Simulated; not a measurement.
# BaPbO3 (Pm-3m): relaxation of cell and atoms with PBEsol

Aim: the relaxation of cell and atoms of BaPbO3 with PBEsol.

Everything below comes from runs of the program. Logs are shortened: lines on timing, memory, paths and dates and some standing lists are left out, and cuts for length are marked.

## (1) The structure

It takes space group Pm-3m (No. 221, cubic). Conventional cell: a = 4.362 Å, b = 4.362 Å, c = 4.362 Å, α = 90.00°, β = 90.00°, γ = 90.00°. Pb (site symmetry m-3m) has 6 O at 2.18 Å as nearest neighbours. Around Ba (site symmetry m-3m) lie 12 O at 3.08 Å. O (site symmetry 4/mmm) is surrounded by 2 Pb at 2.18 Å.

The cell comes from a database or a generator and needn't be the stable form of this composition.

## (2) Relaxation of cell and atoms, PBEsol

The input, input.yaml:

```yaml
crystal:
  lattice:
    - [4.362221, 0.0, 0.0]
    - [0.0, 4.362221, 0.0]
    - [0.0, 0.0, 4.362221]
  atoms:
    - { symbol: Pb, position: [0.0, 0.0, 0.0] }
    - { symbol: Ba, position: [0.5, 0.5, 0.5] }
    - { symbol: O, position: [0.5, 0.0, 0.0] }
    - { symbol: O, position: [0.0, 0.0, 0.5] }
    - { symbol: O, position: [0.0, 0.5, 0.0] }
hamiltonian:
  xc: pbesol
  pseudopotentials: { kind: paw }
kpoints:
  mp_grid: { grid: [6, 6, 6] }
scf:
  occupations: { method: fermi_dirac, width: 0.05 }
output:
  forces: true
  stress: true
  eigenvalues: true
relax:
  f_tol: 0.01
  max_steps: 40
  cell: { stress_tol: 0.05 }
```

Potentials or basis: built-in PAW.

On the command line:

```console
$ dft run input.yaml --threads 2 --pin off --max-ram 5632MiB --backend cpu --events-out ev --progress --plain --runs-dir out
```

Output:

```text
Warning: RAYON_NUM_THREADS=2 ignored (pool sized by the plan → 2); use --threads N
Engine: dft, aarch64-unknown-linux-gnu
Pseudopotentials: kind: paw
Pseudopotential: Pb, paw, valence charge 14, recommended cutoff 420 eV (normal), Pb.paw
Pseudopotential: Ba, paw, valence charge 10, recommended cutoff 420 eV (normal), Ba.paw
Pseudopotential: O, paw, valence charge 6, recommended cutoff 420 eV (normal), O.paw
Functional definition: PBEsol
  exchange = pbesol_x
  correlation = pbesol_c
Crystal: 5 atoms, lattice volume = 83.009 Å³
Basis set: ecut = 420 eV, 1647 PW (Γ), exchange–correlation on 60×60×60 points (8 copies of the dense FFT grid, shifted against one another)
Bands: 26, of which v1, the nominal top of the filled ones, is band 21 counted from 1 (20 counted from 0)
Symmetry: 48 space group operations
Space group: Pm-3m (ITA 221), of the structure as read, at distance tolerance 4.4e-5 Å
k-points: 20 of 216
Non-local potential: Pb, projectors of the file, l = 0: 2, l = 1: 2, l = 2: 2, l = 3: 2
Non-local potential: Ba, projectors of the file, l = 0: 3, l = 1: 2, l = 2: 2, l = 3: 2
Non-local potential: O, projectors of the file, l = 0: 2, l = 1: 2, l = 2: 1
PAW form: soft (Blöchl's): semilocal exchange-correlation on the pseudo side does not see the compensation charge
PAW frozen core: Pb, regenerated for the run's functional, and the local potential with it (the file was generated under x = pbe(κ = 0.804, μ = 0.2195149727645171), c = pbe(β = 0.06672455060314922))
PAW frozen core: Ba, regenerated for the run's functional, and the local potential with it (the file was generated under x = pbe(κ = 0.804, μ = 0.2195149727645171), c = pbe(β = 0.06672455060314922))
PAW frozen core: O, regenerated for the run's functional, and the local potential with it (the file was generated under x = pbe(κ = 0.804, μ = 0.2195149727645171), c = pbe(β = 0.06672455060314922))
PAW one-centre angular grid: Pb, 590 points (default); XC on 64 Gauss nodes
PAW one-centre angular grid: Ba, 194 points (default); XC on 64 Gauss nodes
PAW one-centre angular grid: O, 110 points (default); XC on 64 Gauss nodes
Initial density: superposition of atomic densities (neutral atoms: chi_scale 0, normalization atom), corrected by the library's trained network
Initial wavefunctions: pseudopotential atomic-orbital guess
Functional: x = pbesol(κ = 0.804, μ = 0.12345679012345678), c = pbesol(β = 0.046)
SCF iter   1: F=—  HF=-19301.095885 eV  |F-HF|=—  |Δ(HF+E_count)|=         —  Δρ=1.51e-2  dr2=1.68e-1  ethr=1.77e-3  ⟨swp⟩=9.4  Hψ=3227  notcnv=0
preconditioner: auto → Resta (q_TF=auto, 2.435 Å⁻¹)  ε∞=4.0  [insulator: Δε(μ)=0.447 eV  Ē_g=15.273 eV  σ=0.050 eV  W_gap=0.72  n_scr=18 (ndim 8)  ℏωp=26.4 eV  f_vac=0.003  D(μ)=1.06/eV (n_scr^D=6)  ε∞_Penn≈4.0]
SCF iter   2: F=—  HF=-19301.054190 eV  |F-HF|=—  |Δ(HF+E_count)|=   4.17e-2  Δρ=3.93e-3  dr2=1.50e-2  ethr=4.00e-4  ⟨swp⟩=2.5  Hψ=940  notcnv=0  defer=15
SCF iter   3: F=—  HF=-19301.051025 eV  |F-HF|=—  |Δ(HF+E_count)|=   3.17e-3  Δρ=1.07e-3  dr2=5.08e-4  ethr=3.57e-5  ⟨swp⟩=2.1  Hψ=733  notcnv=0  defer=15
SCF iter   4: F=—  HF=-19301.051033 eV  |F-HF|=—  |Δ(HF+E_count)|=   8.63e-6  Δρ=2.79e-4  dr2=7.79e-5  ethr=1.21e-6  ⟨swp⟩=2.4  Hψ=859  notcnv=0  defer=15
SCF iter   5: F=—  HF=-19301.050814 eV  |F-HF|=—  |Δ(HF+E_count)|=   2.20e-4  Δρ=4.47e-5  dr2=2.87e-6  ethr=1.86e-7  ⟨swp⟩=2.0  Hψ=694  notcnv=0  defer=15
[... 89 lines left out ...]
SCF converged after 8 iterations
Free energy (F): -19301.132723 eV
Harris-Foulkes:  -19301.132723 eV  (|F-HF|=7.28e-12)
Internal energy: -19301.128802 eV  (E = F + TS)
E sigma→0 (E₀):  -19301.130763 eV
Entropy (-TS):   -0.003921 eV (-0.784 meV/atom)
Fermi energy:    9.186595 eV
--- Per-component energies (eV) ---
  E_band       = -18.351506
  E_kinetic    = 984.894190
  E_local      = -2339.976344  (includes V_loc(G=0)·N_el)
  E_nonlocal   = 560.849786
  E_hartree    = 910.026611
  E_xc         = -601.718604
  E_vxc        = -546.138296  (∫ρ·V_xc dr)
  E_paw        = -15864.878647  (= ΣΔE_a)
  E_vpaw       = -498.041251  (= ΣTr[D̂ρ^β])
  E_aug_tail   = 0.007188  (compensation charges beyond the density's cutoff)
  E_ewald      = -2950.652396
  E_core_change = 0.319413  (= ΣΔE_core)
  E_smearing   = -0.003921  (= −TS)
  E_closure    = 0.000000  (closes the sum)
  Σ components = -19301.132723   (vs F -19301.132723, Δ=0.00e0)
--- Forces (eV/Å), atoms counted from 1 ---
  atom   1  Pb    -0.00000000    -0.00000000    -0.00000000
  atom   2  Ba     0.00000000     0.00000000     0.00000000
  atom   3  O      0.00000000     0.00000000     0.00000000
  atom   4  O      0.00000000    -0.00000000    -0.00000000
  atom   5  O     -0.00000000     0.00000000    -0.00000000
  max |Σ_I F_I| component: 7.84e-29 eV/Å
--- Stress (GPa, compression-positive) ---
       -0.011382      -0.000000       0.000000
       -0.000000      -0.011382       0.000000
        0.000000       0.000000      -0.011382
  P = ⅓ Tr σ = -0.0114 GPa (-0.114 kbar)
--- Band table (eV; the first three rows and the last of 20) ---
  k-point 0: bands = ["-16.1666", "-8.5738", "-8.5738", "-8.3485", "-5.9476", "-5.9476", "-5.9476", "-3.5415", "-3.5415", "-1.3247", "-1.3247", "-1.3247", "4.8512", "4.8512", "4.8512", "7.3376", "8.0781", "8.0781", "8.0781", "8.4455", "8.4455", "8.4455", "13.7276", "13.7276", "15.4253", "16.0595"]
  k-point 1: bands = ["-16.1556", "-8.5713", "-8.5172", "-8.2269", "-5.9600", "-5.9600", "-5.9472", "-4.0190", "-3.5395", "-1.2883", "-1.2883", "-1.2518", "4.4707", "4.8433", "4.8433", "7.3711", "7.9187", "8.0304", "8.0304", "8.3915", "8.3915", "9.2937", "14.1055", "14.1227", "15.9281", "16.1082"]
  k-point 2: bands = ["-16.1334", "-8.5663", "-8.5541", "-7.6695", "-5.9844", "-5.9844", "-5.9464", "-5.0646", "-3.5354", "-1.2139", "-1.2139", "-1.1589", "4.0745", "4.8134", "4.8134", "7.0901", "7.6350", "7.9655", "7.9655", "8.2821", "8.2821", "11.2417", "14.8945", "14.9848", "16.2151", "16.8471"]
  k-point 19: bands = ["-16.0610", "-7.1378", "-7.1378", "-7.1378", "-6.4294", "-6.4294", "-6.0527", "-6.0527", "-6.0527", "-1.5757", "-1.5757", "-1.5757", "-0.3310", "7.6928", "7.6928", "7.6928", "8.9942", "8.9942", "8.9942", "9.0682", "9.0682", "13.8369", "13.8369", "13.8369", "15.8413", "18.0266"]
--- Relaxed structure (5 steps of the walk, 5 accepted, 2 SCFs on fresh bases) ---
  F+E_penalty+E_count = -19301.13272279 eV   max|allowed force component| = 3.902e-29 eV/Å   (the final SCF, on the basis selected at the relaxed cell)
  cell:  # Å, volume = 78.4900 Å³
    - [4.281587098582702, -1.9900022231360562e-33, -1.2839532962581574e-34]
    - [-2.5035835416393187e-33, 4.281587098582702, -1.2839532962581572e-34]
    - [-1.2839532962581574e-34, -1.2839532962581572e-34, 4.281587098582702]
  atoms:
    - { symbol: Pb, position: [-4.782939943766321e-36, 1.2877146002315643e-36, 2.75938842903561e-37] }
    - { symbol: Ba, position: [0.49999999999999994, 0.49999999999999994, 0.49999999999999994] }
    - { symbol: O, position: [0.49999999999999994, 3.6791845720881133e-37, 2.759388429094149e-37] }
    - { symbol: O, position: [9.933798344616285e-36, -6.070654543936003e-36, 0.49999999999999994] }
    - { symbol: O, position: [6.254613772530463e-36, 0.49999999999999994, 7.358369144184165e-37] }
```

Run time: 13 s. Hardware: 2 threads of Arm Neoverse V1, shared host; peak memory 0.37 GiB.

Results:

| Quantity | Value |
| --- | --- |
| Free energy | -19301.1327 eV |
| Relaxed volume | 15.70 Å³/atom |
| Relaxed cell | a = 4.282 Å, b = 4.282 Å, c = 4.282 Å, α = 90.00°, β = 90.00°, γ = 90.00° |
| Space group after relaxing (to 0.05 Å) | Pm-3m (No. 221) |
| Energy gained by relaxing | 16.4 meV/atom |
| Ionic steps | 7 |
| Pressure after relaxing | 0.0 GPa |
| Band gap on the k mesh | none (metal or under the smearing width) |

Step by step:
```tsv
step	energy change (eV)	largest force (eV/Å)	volume (Å³)
1	0.0000	0.0000	83.01
2	-0.0883	0.0000	77.35
3	-0.0915	0.0000	78.82
4	-0.0922	0.0000	78.66
5	-0.0820	0.0000	78.66
6	-0.0827	0.0000	78.49
7	-0.0819	0.0000	78.49
```

Final structure:
```
Pb Ba O
1.0
     4.28159    0.00000    0.00000
     0.00000    4.28159    0.00000
     0.00000    0.00000    4.28159
Pb Ba O
1 1 3
Direct
  0.00000 0.00000 0.00000
  0.50000 0.50000 0.50000
  0.50000 0.00000 0.00000
  0.00000 0.00000 0.50000
  0.00000 0.50000 0.00000
```

Caveat: the plane-wave basis is chosen anew once the cell has moved, so the energies of steps on either side of that aren't comparable; the pressure holds a Pulay correction of +0.5 GPa for the finite cutoff; the PAW data sets come from PBE, with cores solved anew for the run's functional, which leaves a small shift of forces and pressure. Spin-orbit coupling is left out, which matters for the levels of Ba, Pb.
